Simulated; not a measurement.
CsO2:

```
CELL_PARAMETERS angstrom
-2.23850 2.23850 3.67500
2.23850 -2.23850 3.67500
2.23850 2.23850 -3.67500
ATOMIC_POSITIONS crystal
Cs 0.00000 0.00000 0.00000
O 0.58110 0.58110 0.00000
O 0.41890 0.41890 0.00000
```

Base run:

| Item | Value |
| --- | --- |
| Program | unnamed code |
| Functional | r2SCAN |
| Potentials or basis | built-in PAW |
| Cutoff | 500 eV (not typed: the program's choice for these potentials) |
| k mesh | 8 × 8 × 8 |
| Occupations | fermi-dirac, width 0.05 eV |
| Spin | no spin polarisation |

Its results: band gap on the k mesh none (metal or under the smearing width); pressure 6.1 GPa; largest force 8.919 eV/Å.

Q: After a change of settings the same cell gave: band gap on the k mesh none (metal or under the smearing width); pressure 3.0 GPa; largest force 7.796 eV/Å. Which change was it?
A. functional from r2SCAN to BLYP; cutoff from 500 eV (not typed: the program's choice for these potentials) to 420 eV (not typed: the program's choice for these potentials)
B. functional from r2SCAN to RPBE; cutoff from 500 eV (not typed: the program's choice for these potentials) to 420 eV (not typed: the program's choice for these potentials)
C. functional from r2SCAN to LDA; cutoff from 500 eV (not typed: the program's choice for these potentials) to 420 eV (not typed: the program's choice for these potentials)
D. functional from r2SCAN to PBEsol; cutoff from 500 eV (not typed: the program's choice for these potentials) to 420 eV (not typed: the program's choice for these potentials)

A: C.

Caveats: spin-orbit coupling is left out, which moves the levels of the heavy elements; an odd number of electrons without spin polarisation forces a metal; a magnetic or distorted state may lie lower; the PAW data sets come from PBE, with cores solved anew for the run's functional, which leaves a small shift of forces and pressure.

Runs at the PBE level aren't shown here.

Run times: 6 timed runs behind this (inputs of 3 atoms) needed 4.4 to 10 s of wall time each (median 5.1 s), on 2 threads of Arm Neoverse V2. For example: PBEsol band structure, 4.4 s; LDA band structure, 4.5 s; RPBE band structure, 5.5 s; BLYP band structure, 5.8 s; r2SCAN band structure, 10 s. Launch command: `dft run input.yaml --threads 2 --pin off --max-ram 5632MiB --backend cpu --events-out ev --progress --plain --runs-dir out`. This isn't a like-for-like benchmark. The hosts were shared, so the times are rough. The program was a development build.
